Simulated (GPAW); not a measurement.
BN:

```
N B
1.0
     0.00000    1.81300    1.81300
     1.81300    0.00000    1.81300
     1.81300    1.81300    0.00000
N B
1 1
Direct
  0.25000 0.25000 0.25000
  0.00000 0.00000 0.00000
```

The cell is a database's computed one.

* Program: GPAW 26.7.0
* Task: relaxation of cell and atoms
* Functional: PBEsol
* Dispersion: D3(BJ)
* Potentials or basis: PAW data sets generated in the run's folder for this functional
* Cutoff: 800 eV
* Basis: pw
* k mesh: 13 × 13 × 13
* Occupations: fermi-dirac, width 0.05 eV
* Spin: no spin polarisation

At the start: pressure -11.4 GPa; volume 5.96 Å³/atom.

Question: Where does the relaxation end?

Answer: Over 3 steps the energy falls by 5.0 meV/atom and the volume is 5.78 Å³/atom (-3.0 %); space group F-43m (No. 216, to 0.05 Å).

Step by step:
| step | energy change (eV) | largest force (eV/Å) | pressure (GPa) | volume (Å³) |
| --- | --- | --- | --- | --- |
| 1 | 0.0000 | 0.0000 | -11.42 | 11.92 |
| 2 | -0.0057 | 0.0000 | -8.13 | 11.81 |
| 3 | -0.0099 | 0.0000 | 0.22 | 11.56 |

Final structure:
```
N B
1.0
     0.00000    1.79440    1.79440
     1.79440    0.00000    1.79440
     1.79440    1.79440    0.00000
N B
1 1
Direct
  0.25000 0.25000 0.25000
  0.00000 0.00000 0.00000
```

Caveat: the real-space grid changes only in steps as the cell moves.

The PBEsol+D3(BJ) cell relaxation behind this (2 atoms in its input) took 31 s of wall time on one thread of Arm Neoverse V2. The host was shared with other jobs.
